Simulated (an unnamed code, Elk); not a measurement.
Density of states of Sb

```
CELL_PARAMETERS angstrom
0.00000 2.30500 2.30500
2.30500 0.00000 2.30500
2.30500 2.30500 0.00000
ATOMIC_POSITIONS crystal
Sb 0.00000 0.00000 0.00000
```

The cell comes from COD entry 9013009, which wasn't checked; take it as a given geometry.

Spin–orbit coupling is left out, though it moves levels of the heavy atoms by tenths of an eV or more.

All numbers below come from DFT, PBE, all-electron APW+lo, Dirac cores, scalar-relativistic bands in Elk 11.2.3 with local patches.

Sampling and basis: a Γ-centred 11×11×11 k mesh, Fermi–Dirac smearing of 0.0544 eV, R·Kmax = 8 on the mean sphere radius, lmax = 10, no spin polarisation; the unnamed code's LAPW agrees with Elk's plain run of this crystal in finding no gap (where the two part, Elk's levels and gaps are left out).

States per eV and cell, averaged over 0.6 eV, from -5.5 to 3.5 eV, with energies (bin centres) from the Fermi level; empty bins are left out. The partial columns, the largest 4 alone, are parts inside the muffin-tin spheres by angular momentum, or the part between the spheres (interstitial), summed over atoms of an element.

| E (eV) | total | Sb p | interstitial | Sb s | Sb d |
| --- | --- | --- | --- | --- | --- |
| -5.3 | 0.24 | 0.10 | 0.12 | 0.01 | 0.00 |
| -4.8 | 0.53 | 0.23 | 0.26 | 0.03 | 0.01 |
| -4.2 | 0.77 | 0.33 | 0.36 | 0.06 | 0.01 |
| -3.6 | 0.44 | 0.18 | 0.19 | 0.06 | 0.01 |
| -3.0 | 0.42 | 0.18 | 0.18 | 0.05 | 0.01 |
| -2.4 | 0.52 | 0.23 | 0.23 | 0.05 | 0.02 |
| -1.9 | 0.51 | 0.23 | 0.22 | 0.04 | 0.02 |
| -1.3 | 0.50 | 0.23 | 0.22 | 0.04 | 0.02 |
| -0.7 | 0.57 | 0.26 | 0.25 | 0.03 | 0.03 |
| -0.1 | 0.65 | 0.31 | 0.28 | 0.03 | 0.03 |
| 0.5 | 0.75 | 0.37 | 0.31 | 0.03 | 0.03 |
| 1.0 | 0.74 | 0.38 | 0.30 | 0.02 | 0.03 |
| 1.6 | 0.68 | 0.36 | 0.26 | 0.02 | 0.03 |
| 2.2 | 0.64 | 0.35 | 0.24 | 0.01 | 0.03 |
| 2.8 | 0.61 | 0.35 | 0.21 | 0.01 | 0.03 |
| 3.3 | 0.56 | 0.34 | 0.18 | 0.01 | 0.02 |

**Question.** Which of the resolved shells contributes most within 0.3 eV of the Fermi level?

**Answer.** Sb p, with 48 % of all states there; Sb d follows with 4 %.

Wall-clock times: unnamed code, 7.5 s on one thread (processor not recorded). The unnamed code was a development build.
